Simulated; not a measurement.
Property card for InBi

Level of theory: DFT PBEsol, scalar-relativistic, plane waves, PAW.

Plane waves to 420 eV, a k mesh through Γ of 8×8×10 on the computed 4-atom cell and Gaussian smearing (0.10 eV); no spin polarisation.

The structure is relaxed at this level of theory with its symmetry kept. Whether it is the stable form of this composition wasn't checked.

```cif
data_structure
_symmetry_space_group_name_H-M 'P 1'
_symmetry_Int_Tables_number 1
_cell_length_a 4.8838
_cell_length_b 4.8838
_cell_length_c 4.9007
_cell_angle_alpha 90.000
_cell_angle_beta 90.000
_cell_angle_gamma 90.000
_cell_volume 116.89
loop_
_atom_site_label
_atom_site_type_symbol
_atom_site_fract_x
_atom_site_fract_y
_atom_site_fract_z
_atom_site_occupancy
In1 In 0.00000 0.00000 0.00000 1
In2 In 0.50000 0.50000 0.00000 1
Bi1 Bi 0.00000 0.50000 0.39814 1
Bi2 Bi 0.50000 0.00000 0.60186 1
```

| Property | Result |
| --- | --- |
| Space group | P4/nmm (No. 129) |
| Volume per atom | 29.22 Å³ |
| Formation energy from the elements' standard states (uncorrected) | -0.015 eV/atom |
| Kohn–Sham band gap | none (metal) |
| Density of states at the Fermi level | 0.49 states/eV per cell |
| Löwdin character within 0.5 eV of the Fermi level | Bi 6p 55 %, In 5p 27 %, In 5s 13 % |
| Bulk modulus | 39 GPa |
| Its pressure derivative | 5.9 |
| Bader charges (e) | In (2 in the cell) 0.17, Bi (2 in the cell) -0.17 |

Spin-orbit coupling is left out, which matters for the bands of heavy elements.

Cost: 9 runs of about 33 core-minutes in all, on Intel Xeon Processor @ 2.50GHz (Skylake/Cascade Lake) (shared hosts).